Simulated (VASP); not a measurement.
SiC (Moissanite 3C): band structure with PW91

**Measured values to compare with.**

From “Insight into the structural, elastic and electronic properties of a new orthorhombic 6O-SiC polytype”, 2020, pmc:7200658, for a bulk crystal of SiC: band gap 2.4 eV (indirect).

The system is SiC (Moissanite 3C).

```xyz
2
Lattice="0.0000 2.1790 2.1790 2.1790 0.0000 2.1790 2.1790 2.1790 0.0000" Properties=species:S:1:pos:R:3 pbc="T T T"
Si    0.0000    0.0000    0.0000
C     3.2685    3.2685    3.2685
```

| Property | Result |
| --- | --- |
| Program | VASP 6.6.1 |
| Task | band structure |
| Functional | PW91 |
| Potentials or basis | VASP PAW PBE potentials, release 64 (Si, C) |
| Cutoff | 520 eV |
| k mesh | 10 × 10 × 10 |
| Occupations | fermi-dirac, width 0.05 eV |
| Spin | no spin polarisation |
| Further INCAR settings | ALGO = Normal; EDIFF = 1e-06; NBANDS = 11 |

The pressure is 3.4 GPa. The band gap on the k mesh is 1.39 eV, indirect (least direct gap 4.57 eV) and the band gap along the path is 1.39 eV, indirect (least direct gap 4.57 eV).

Levels at the corners of the path, in eV from the valence-band top:
```csv
point,band 1,band 2,band 3,band 4,band 5,band 6,band 7,band 8
Γ,-15.38,0.00,0.00,0.00,6.25,7.31,7.31,7.31
X,-10.37,-7.78,-3.18,-3.18,1.39,4.34,14.02,14.02
X,-10.37,-7.78,-3.18,-3.18,1.39,4.34,14.02,14.02
W,-10.14,-7.01,-4.97,-4.67,5.23,9.46,9.46,9.78
W,-10.14,-7.01,-4.97,-4.67,5.23,9.46,9.46,9.78
K,-10.37,-7.25,-5.52,-2.59,3.14,7.78,11.85,12.46
K,-10.37,-7.25,-5.52,-2.59,3.14,7.78,11.85,12.46
Γ,-15.38,0.00,0.00,0.00,6.25,7.31,7.31,7.31
Γ,-15.38,0.00,0.00,0.00,6.25,7.31,7.31,7.31
L,-11.82,-8.51,-1.05,-1.05,5.45,7.25,7.25,10.07
L,-11.82,-8.51,-1.05,-1.05,5.45,7.25,7.25,10.07
U,-10.37,-7.25,-5.52,-2.59,3.14,7.78,11.85,12.46
U,-10.37,-7.25,-5.52,-2.59,3.14,7.78,11.85,12.46
W,-10.14,-7.01,-4.97,-4.67,5.23,9.46,9.46,9.78
W,-10.14,-7.01,-4.97,-4.67,5.23,9.46,9.46,9.78
L,-11.82,-8.51,-1.05,-1.05,5.45,7.25,7.25,10.07
L,-11.82,-8.51,-1.05,-1.05,5.45,7.25,7.25,10.07
K,-10.37,-7.25,-5.52,-2.59,3.14,7.78,11.85,12.46
U,-10.37,-7.25,-5.52,-2.59,3.14,7.78,11.85,12.46
X,-10.37,-7.78,-3.18,-3.18,1.39,4.34,14.02,14.02
```

Wall time 16 s on 1 thread of Intel(R) Xeon(R) Platinum 8375C CPU @ 2.90GHz (Ice Lake) (shared host), peak memory 0.14 GiB.

A measured gap of SiC is 2.4 eV (indirect; quoted in “Insight into the structural, elastic and electronic properties of a new orthorhombic 6O-SiC polytype”, 2020, pmc:7200658); the calculated 1.39 eV misses it by -1.01 eV. The value is that of PW91, without temperature or zero-point motion. Semilocal functionals fall short of measured gaps as a rule.

Caveat: the PAW data sets were made with another functional, which shifts forces and pressure a little.
